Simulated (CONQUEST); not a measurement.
A run of CONQUEST 1.3 is set up as follows.

File Conquest_input:

```
IO.Title B2W
IO.Coordinates coords.dat
IO.FractionalAtomicCoords T
IO.Iprint 2
IO.Iprint_init 1
General.NumberOfSpecies 2
General.PseudopotentialType hamann
General.DistanceUnits A
General.FunctionalType 102
General.DifferentFunctional T
AtomMove.TypeOfRun static
AtomMove.FullStress T
Grid.GridCutoff 80
DM.SolutionMethod diagon
Diag.MPMesh T
Diag.GammaCentred T
Diag.MPMeshX 6
Diag.MPMeshY 6
Diag.MPMeshZ 4
Diag.kT 0.00183747
minE.SCTolerance 1e-6
SC.MaxIters 100
IO.AtomChargeOutput T
IO.DumpChargeDensity T
IO.DumpTotPot T
%block ChemicalSpeciesLabel
1 183.850 W
2 10.810 B
%endblock
```

File coords.dat:

```
    3.0200000000     0.0000000000     0.0000000000
    0.0000000000     3.0500000000     0.0000000000
    0.0000000000     0.0000000000     5.2307934390
6
  0.4711710000   0.0082360000   0.5024550000 1 T T T
  0.9711710000   0.0082360000   0.0024550000 1 T T T
  0.0231515000   0.5035220000   0.3221605000 2 T T T
  0.5231515000   0.5035220000   0.8221605000 2 T T T
  0.0217330000   0.5329420000   0.6758610000 2 T T T
  0.5217330000   0.5329420000   0.1758610000 2 T T T
```

Potentials or basis: PseudoDojo NC PBE, DZP, grid cutoff 80 Ha.

Run with:

```console
$ Conquest
```

Question: Estimate the largest force.

Answer: 1.628 eV/Å.

Question: Estimate the pressure.

Answer: 51.9 GPa.

Stress tensor (GPa, compression positive):
```
49.30  1.77 -0.78
 1.77 66.26  0.07
-0.78  0.07 40.12
```

Caveat: the log labels positions in bohr as Å; the potentials were made for another functional, which shifts forces and pressure; the basis of atomic orbitals isn't converged, which shifts pressures, moduli and gaps. The run has no spin-orbit coupling, so splittings on W are missing.

Timing: the revPBE single point behind this took 2.2 min of wall time on one thread of AMD EPYC 9R14 (Zen 4). The host was shared with other jobs, which can slow a run.
